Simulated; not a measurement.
## TaRu: the effect of functional

The system is TaRu.

```xyz
2
Lattice="1.6430 -2.3259 0.0000 1.6430 2.3259 0.0000 0.0000 0.0000 4.1345" Properties=species:S:1:pos:R:3 pbc="T T T"
Ta    1.6430    0.0000    2.0672
Ru    0.0000    0.0000    0.0000
```

The cell comes from a database or a generator and needn't be the stable form of this composition.

The cell isn't the ideal one: volume scaled by 0.98.

Alike in all runs:

- Program: an electronic-structure code
- Task: single point
- Potentials or basis: all-electron LAPW, scalar-relativistic
- Basis error allowed: 0.001 eV/atom
- k mesh: 10 × 10 × 7
- Occupations: fermi-dirac, width 0.05 eV
- Spin: no spin polarisation

```tsv
functional	cutoff	pressure (GPa)
LDA	300 eV (chosen from the basis error)	-9.4
PBEsol	301 eV (chosen from the basis error)	-4.0
r2SCAN	301 eV (chosen from the basis error)	?
```

Question: What does the run with functional r2SCAN give?

Answer: Pressure -0.1 GPa.

Time and hardware: 3 timed runs behind this (inputs of 2 atoms) needed 63 to 75 s of wall time each, on one thread of Intel Xeon Platinum 8259CL (Skylake/Cascade Lake). The hosts were shared, so the times are rough. The program was a development build.
